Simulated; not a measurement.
YbNi2:

```
Yb Ni
1.0
     0.00000    3.54950    3.54950
     3.54950    0.00000    3.54950
     3.54950    3.54950    0.00000
Yb Ni
2 4
Direct
  0.75000 0.75000 0.75000
  0.50000 0.50000 0.50000
  0.12500 0.62500 0.12500
  0.12500 0.12500 0.62500
  0.62500 0.12500 0.12500
  0.12500 0.12500 0.12500
```

| Item | Value |
| --- | --- |
| Program | unnamed code |
| Task | relaxation of cell and atoms |
| Functional | BLYP |
| Potentials or basis | built-in PAW |
| Cutoff | 420 eV (not typed: the program's choice for these potentials) |
| k mesh | 7 × 7 × 7 |
| Occupations | fermi-dirac, width 0.05 eV |
| Spin | collinear spin, ferromagnetic start |
| Starting moments | [1.0, 1.0, 1.0, 1.0, 1.0, 1.0] μB |

At the start: volume 14.91 Å³/atom.

Task: How do energy, volume and symmetry change on relaxing?

Result: It ends after 7 steps and the volume is 15.98 Å³/atom (+7.2 %); space group Fd-3m (No. 227, to 0.05 Å); moment 0.00 μB per cell.

The path:
```tsv
step	energy change (eV)	largest force (eV/Å)	volume (Å³)
1	0.0000	0.0000	89.44
2	-0.1401	0.0000	95.22
3	-0.1411	0.0000	95.75
4	-0.1411	0.0000	95.81
5	-0.1440	0.0000	95.81
6	-0.1440	0.0000	95.87
7	-0.1440	0.0000	95.87
```

Final structure:
```
Yb Ni
1.0
     0.00000    3.63257    3.63257
     3.63257    0.00000    3.63257
     3.63257    3.63257    0.00000
Yb Ni
2 4
Direct
  0.75000 0.75000 0.75000
  0.50000 0.50000 0.50000
  0.12500 0.62500 0.12500
  0.12500 0.12500 0.62500
  0.62500 0.12500 0.12500
  0.12500 0.12500 0.12500
```

Caveat: the plane-wave basis is chosen anew once the cell has moved, so the energies of steps on either side of that aren't comparable; without U or exact exchange the f levels are misplaced, which can close gaps and shift moments and volumes; the PAW data sets come from PBE, with cores solved anew for the run's functional, which leaves a small shift of forces and pressure; the starting moments weren't kept.

Cost: the BLYP cell relaxation behind this (6 atoms in its input) needed 6.8 min of wall time on 2 threads of Intel Xeon at 2.5 GHz (Skylake/Cascade Lake), with a peak memory of 0.64 GiB. The command was `dft run input.yaml --threads 2 --pin off --max-ram 5632MiB --backend cpu --events-out ev --progress --plain --runs-dir out`. The host was shared, so the time is rough. The program was a development build.
